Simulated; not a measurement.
BaHg:

```
Hg Ba
1.0
     4.17876    0.00000    0.00000
     0.00000    4.17876    0.00000
     0.00000    0.00000    4.17876
Hg Ba
1 1
Direct
  0.50000 0.50000 0.50000
  0.00000 0.00000 0.00000
```

The cell comes from a database or a generator and needn't be the stable form of this composition.

Base run:

* Program: an electronic-structure code
* Functional: PBE
* Potentials or basis: built-in PAW
* Cutoff: 420 eV (not typed: the program's choice for these potentials)
* k mesh: 7 × 7 × 7
* Occupations: fermi-dirac, width 0.05 eV
* Spin: no spin polarisation

Its results: band gap on the k mesh none (metal or under the smearing width); pressure 0.5 GPa.

Problem. The run is repeated on the same cell with these changes: functional from PBE to revPBE. What comes out?

Solution. Band gap on the k mesh none (metal or under the smearing width); pressure 1.5 GPa.

revPBE binds less tightly than PBE, so the same cell stands under more pressure.

Caveats: spin-orbit coupling is left out, which moves the levels of the heavy elements; the PAW data sets come from PBE, with cores solved anew for the run's functional, which leaves a small shift of forces and pressure (some runs).

Wall time of the runs with 2 atoms in the input: revPBE band structure, 3.1 s; PBE band structure, 3.6 s. They ran on 2 threads of Arm Neoverse V1. Each time covers all that its run computed. The hosts were shared with other jobs. The program was a development build.
